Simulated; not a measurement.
A sound run on GdTl (Pm-3m), parallel moments (DFT, PBE, PAW with the program's default frozen-core files, scalar-relativistic):

```yaml
crystal:
  lattice:
    - [0.0, 3.81356485, 3.81356485]
    - [3.81356485, 0.0, 0.0]
    - [0.0, 3.81356485, -3.81356485]
  atoms:
    - { symbol: Gd, position: [0.0, 0.0, 0.0], spin: 7.0 }
    - { symbol: Gd, position: [0.5, 0.0, 0.5], spin: 7.0 }
    - { symbol: Tl, position: [0.5, 0.5, 0.0] }
    - { symbol: Tl, position: [0.0, 0.5, 0.5] }
magnetization:
  spin_polarized: true
kpoints:
  mp_grid: { grid: [5, 7, 5] }
scf:
  occupations: { method: fermi_dirac, width: 0.08 }
hamiltonian:
  xc: pbe
  pseudopotentials: { kind: paw }
output:
  forces: true
  stress: true
  eigenvalues: true
  populations: true
  write_density: true
  write_potential: true
  elf: true
  volumetric_format: npy
```

It converged in 10 iterations. Site moments (μB): Gd1 7.08, Gd2 7.08, Tl3 -0.01, Tl4 -0.01. Cell moment 14.56 μB. Pressure 1.69 GPa.

The input is then changed, output keys apart:

```diff
+basis:
+  ecutwfc: "350 eV"
+  xc_grid: 1
```

Task: What does the program do with it?

Result: Self-consistency was reached. Free energy -41554.3024 eV against -41554.3323 eV, cell moment 14.55 μB, pressure 1.72 GPa. These settings were drawn wide on purpose, so the numbers show their effect and aren't offered as converged values.
```
Warning: basis.ecutwfc = 350 eV is below the records' recommended 420 eV, and the density's cutoff is lower with it unless basis.ecutrho_ratio is high enough to keep the records' density cutoff: compare with a run at a higher cutoff
Gd: projections on atomic orbitals take those of the free atom [Kr 4d10] 4f7 5s2 5p6 5d1 6s2, of charge +0.00 (hamiltonian.pseudopotentials.projection_atoms); the dataset's partial waves leave at most 2.5e-4 of an orbital's norm unspanned inside its sphere
Engine: dft
Pseudopotentials: kind: paw
Pseudopotential: Gd, paw, valence charge 18, recommended cutoff 420 eV (normal), Gd.paw
Pseudopotential: Tl, paw, valence charge 13, recommended cutoff 420 eV (normal), Tl.paw
Functional definition: PBE
  parameter kappa = 0.804
  parameter beta = 0.06672455060314922
  exchange = pbe_x(kappa = kappa, mu = beta*pi^2/3)
  correlation = pbe_c(beta = beta)
Crystal: 4 atoms, lattice volume = 110.923 Å³
Basis set: ecut = 350 eV, 1639 PW (Γ)
Bands: 46, of which v1, the nominal top of the filled ones, is band 31 counted from 1 (30 counted from 0)
Symmetry: 32 space group operations
Space group: Pm-3m (ITA 221), of the structure as read, at distance tolerance 4.8e-5 Å
Magnetic group: BNS 221.92 (UNI 1594), of the structure as read, at distance tolerance 4.8e-5 Å
[...]
--- Stress (GPa, compression-positive) ---
        1.575022      -0.000000      -0.000000
       -0.000000       1.791565      -0.000000
        0.000000      -0.000000       1.791565
  P = ⅓ Tr σ = 1.7194 GPa (17.194 kbar)
--- Band table (eV; the first three rows and the last of 48) ---
  k-point 0 ↑: bands = ["-32.2211", "-32.2004", "-9.8023", "-9.8023", "-9.5976", "-9.5949", "-9.5949", "-9.5552", "1.4632", "1.4722", "1.4757", "1.5867", "1.5867", "1.5933", "1.6836", "1.6836", "1.6857", "1.8885", "4.2713", "6.7697", "8.4177", "8.4177", "8.4564", "8.4564", "8.4578", "8.4646", "8.4647", "8.4647", "8.4709", "8.4709", "8.4894", "8.5021", "8.5108", "8.5247", "11.9356", "11.9356", "12. …
  k-point 1 ↑: bands = ["-32.2190", "-32.2023", "-9.7877", "-9.7830", "-9.6204", "-9.6153", "-9.5944", "-9.5601", "1.4893", "1.4939", "1.5143", "1.5879", "1.5960", "1.6074", "1.6743", "1.6754", "1.6859", "1.8480", "4.5238", "6.6347", "8.4218", "8.4346", "8.4521", "8.4533", "8.4634", "8.4657", "8.4662", "8.4687", "8.4691", "8.4731", "8.4944", "8.5021", "8.5063", "8.5248", "11.1677", "12.0041", "12. …
  k-point 2 ↑: bands = ["-32.2138", "-32.2074", "-9.7447", "-9.7319", "-9.6810", "-9.6679", "-9.5851", "-9.5720", "1.5288", "1.5634", "1.5690", "1.6160", "1.6203", "1.6356", "1.6502", "1.6505", "1.6805", "1.7433", "5.2121", "6.0707", "8.4320", "8.4440", "8.4462", "8.4495", "8.4648", "8.4677", "8.4720", "8.4754", "8.4769", "8.4806", "8.4893", "8.4952", "8.5144", "8.5239", "11.0349", "11.9037", "12. …
  k-point 23 ↓: bands = ["-29.0883", "-29.0857", "-7.5244", "-7.5186", "-7.5096", "-7.5008", "-7.2429", "-7.2181", "1.4897", "1.4936", "1.5879", "1.5906", "1.5907", "1.5926", "1.6029", "1.6188", "1.8515", "1.8720", "6.7571", "6.9007", "11.6105", "11.7495", "12.0400", "12.2171", "13.4498", "13.4818", "13.5447", "13.5565", "13.5663", "13.5690", "13.6178", "13.6373", "13.6765", "13.6803", "13.7049",  …
--- Löwdin populations: 4 sites ---
  site symbol       q [e]    m [muB]
     0     Gd     17.5211     7.3104
     1     Gd     17.5211     7.3104
     2     Tl     13.4450    -0.0357
     3     Tl     13.4450    -0.0357
  spilling = 0.001093 (of n_electrons = 62.000000)
```

Timing: of two timed runs behind this (inputs of 4 atoms), the shorter needed 2.8 s of wall time and the longer 3.9 s, on 2 threads of AMD EPYC 9B45 (Zen 5). Launch command: `dft run input.yaml --threads 2 --pin off --max-ram 6144MiB --backend cpu --events-out ev --progress --plain --runs-dir out`. The hosts were shared, so the times are rough. The program was a development build.
